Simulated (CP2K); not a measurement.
This CP2K 2026.2 run on MnSe needs a look.

mnse_scf.inp

```
&GLOBAL
  PROJECT mnse_scf
  RUN_TYPE ENERGY_FORCE
  PRINT_LEVEL LOW
&END GLOBAL
&FORCE_EVAL
  METHOD QS
  STRESS_TENSOR ANALYTICAL
  &DFT
    BASIS_SET_FILE_NAME BASIS_MOLOPT_UZH
    BASIS_SET_FILE_NAME BASIS_MOLOPT
    POTENTIAL_FILE_NAME POTENTIAL_UZH
    UKS T
    MULTIPLICITY 6
    &MGRID
      CUTOFF 500
      REL_CUTOFF 60
      NGRIDS 5
    &END MGRID
    &QS
      METHOD GPW
      EPS_DEFAULT 1.0E-10
    &END QS
    &KPOINTS
      SCHEME MONKHORST-PACK 6 6 6
      GAMMA_CENTERED T
      SYMMETRY T
      SYMMETRY_BACKEND SPGLIB
    &END KPOINTS
    &SCF
      SCF_GUESS ATOMIC
      EPS_SCF 1.0E-6
      MAX_SCF 50
      ADDED_MOS 13 18
      CHOLESKY OFF
      EPS_EIGVAL 1.0E-7
      &OT ON
      &END OT
      &DIAGONALIZATION OFF
        ALGORITHM STANDARD
      &END DIAGONALIZATION
      &MIXING ON
        METHOD PULAY_MIXING
        ALPHA 0.4
        BETA 1.5
        NBUFFER 6
      &END MIXING
      &SMEAR ON
        METHOD FERMI_DIRAC
        ELECTRONIC_TEMPERATURE [K] 1160.452
      &END SMEAR
    &END SCF
    &XC
      &XC_FUNCTIONAL PBE
      &END XC_FUNCTIONAL
    &END XC
    &PRINT
      &KPOINTS ON
      &END KPOINTS
      &MULLIKEN ON
      &END MULLIKEN
      &MO ON
        ENERGIES T
        OCCUPATION_NUMBERS T
        &EACH
          QS_SCF 0
        &END EACH
        ADD_LAST NUMERIC
      &END MO
      &LOWDIN ON
      &END LOWDIN
      &HIRSHFELD ON
        SHAPE_FUNCTION DENSITY
      &END HIRSHFELD
    &END PRINT
  &END DFT
  &SUBSYS
    &CELL
      A 4.1153614665 0.0000000000 0.0000000000
      B 2.0576807333 3.5640075757 0.0000000000
      C 2.0576807333 1.1880025252 3.3601785667
      PERIODIC XYZ
    &END CELL
    &COORD
      SCALED
      Se  0.7500000000 0.7500000000 0.7500000000
      Mn  0.0000000000 0.0000000000 0.0000000000
    &END COORD
    &KIND Se
      BASIS_SET DZVP-MOLOPT-PBE-GTH-q6
      POTENTIAL GTH-PBE-q6
    &END KIND
    &KIND Mn
      BASIS_SET DZVP-MOLOPT-SR-GTH-q15
      POTENTIAL GTH-PBE-q15
      POTENTIAL_FILE_NAME GTH_POTENTIALS
      MAGNETIZATION 4.0
    &END KIND
    &PRINT
      &ATOMIC_COORDINATES ON
      &END ATOMIC_COORDINATES
      &CELL ON
      &END CELL
    &END PRINT
  &END SUBSYS
  &PRINT
    &FORCES ON
    &END FORCES
    &STRESS_TENSOR ON
    &END STRESS_TENSOR
  &END PRINT
&END FORCE_EVAL
```

Potentials or basis: POTENTIAL_UZH Se GTH-PBE-q6; GTH_POTENTIALS Mn GTH-PBE-q15; DZVP-MOLOPT-PBE-GTH, DZVP-MOLOPT-SR-GTH basis.

Command:

```sh
$ OMP_NUM_THREADS=1 cp2k.psmp -i mnse_scf.inp -o mnse_scf.out
```

mnse_scf.out:

```text

 CP2K| version string:                                       CP2K version 2026.2
 CP2K| Input file name                                              mnse_scf.inp

 GLOBAL| Force Environment number                                              1
 GLOBAL| Basis set file name                                    BASIS_MOLOPT_UZH
 GLOBAL| Potential file name                                       POTENTIAL_UZH
 GLOBAL| MM Potential file name                                     MM_POTENTIAL
 GLOBAL| Coordinate file name                                      __STD_INPUT__
 GLOBAL| Method name                                                        CP2K
[... 116 lines left out ...]
 *******************************************************************************
 *   ___                                                                       *
 *  /   \                                                                      *
 * [ABORT]                                                                     *
 *  \___/                  OT with ADDED_MOS/=0 not implemented                *
 *    |                                                                        *
 *  O/|                                                                        *
 * /| |                                                                        *
 * / \                                             qs_scf_initialization.F:883 *
 *******************************************************************************

 ===== Routine Calling Stack =====

            3 qs_energies
            2 qs_forces
            1 CP2K
```

Diagnose the run.

The program refused the input. The input holds a flaw that was put in on purpose: orbital transformation asked together with k-points (OT = ON).
